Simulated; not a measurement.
A crystal relaxed with r2SCAN has space group I4_1/a:1 (No. 88) and a = 4.832 Å, c = 9.832 Å.

| atom | site | x | y | z |
| --- | --- | --- | --- | --- |
| Li | 16f | 0.1924 | 0.2940 | 0.4074 |
| H | 4b | 0.5000 | 0.0000 | 0.2500 |
| Xx | 4a | 0.0000 | 0.5000 | 0.2500 |

The r2SCAN gap is indirect, 2.47 eV (k = (1/4, 1/6, 0.188) to Γ), below the direct gap of 2.85 eV at Γ. With HSE06 the valence top lies at k = (1/4, 1/6, 0.188) and the conduction bottom at Γ, 3.01 eV higher; the smallest vertical gap, at Γ, is 3.41 eV. Meshes: r2SCAN 8×8×8, HSE06 4×4×4. r2SCAN's ε∞ is 4.8 along x and y, 4.2 along z.

Q: Which element is Xx?
A. Sb
B. As
C. Bi
D. N

A: D. Xx is N: Li4HN (from a published structure, hydrogen sites as listed). Li has 1 H at 1.93 Å and 2 N at 2.01–2.06 Å; H has 4 Li at 1.93 Å; N has 8 Li at 2.01–2.06 Å.

No spin polarisation; the structure comes from an open crystallographic database, the properties from the calculation.

Where an edge lies off the special points, it is a point of the mesh or the k point where a search put PBE's edge or least direct gap, reused for the other functionals, whose own edges may lie a little apart.

Coordinates of k points refer to the reciprocal vectors of the primitive cell of the runs.

The meshes of the hybrids are coarse, so their gaps aren't converged to the digits shown.

Run times: 8 timed runs behind this (inputs of 12 atoms) needed 6.1 s to 2.8 min of wall time each (median 18 s), on 4 threads of Intel Xeon Platinum 8259CL (Skylake/Cascade Lake). Of these: r2SCAN single point, 8.6 s; PBE band structure, 9.2 s; r2SCAN relaxation, 21 s; HSE06 single point, 96 s. The times give a sense of scale, and aren't a controlled comparison. The hosts were shared with other jobs. The program was a development build.
